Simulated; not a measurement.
The system is YN.

```xyz
2
Lattice="0.0000 2.4385 2.4385 2.4385 0.0000 2.4385 2.4385 2.4385 0.0000" Properties=species:S:1:pos:R:3 pbc="T T T"
Y     0.0000    0.0000    0.0000
N     2.4385    2.4385    2.4385
```

Base run:

| Item | Value |
| --- | --- |
| Program | unnamed code |
| Functional | PBEsol |
| Potentials or basis | all-electron LAPW, scalar-relativistic |
| Cutoff | 246 eV (chosen from the basis error) |
| Basis error allowed | 0.001 eV/atom |
| k mesh | 9 × 9 × 9 |
| Occupations | fermi-dirac, width 0.05 eV |
| Spin | no spin polarisation |
| Hubbard terms | Y d U = 4 eV |

Its results: band gap on the k mesh 1.03 eV, indirect (least direct gap 1.48 eV); pressure 4.7 GPa.

Task: The run is repeated on the same cell with these changes: hubbard terms from Y d U = 4 eV to Y d U = 6 eV. What comes out?

Result: Band gap on the k mesh 1.55 eV, indirect (least direct gap 2.03 eV); pressure 8.6 GPa.

Caveats: U is the effective U less J, on atomic orbitals that reach past the spheres; an odd mesh through Γ misses points on the zone boundary, where band edges often lie.

Timing: of two timed runs behind this (inputs of 2 atoms), the shorter took 6 s of wall time and the longer 6.1 s, on one thread of Intel Xeon Platinum 8488C (Sapphire Rapids). The hosts were shared with other jobs. The program was a development build.
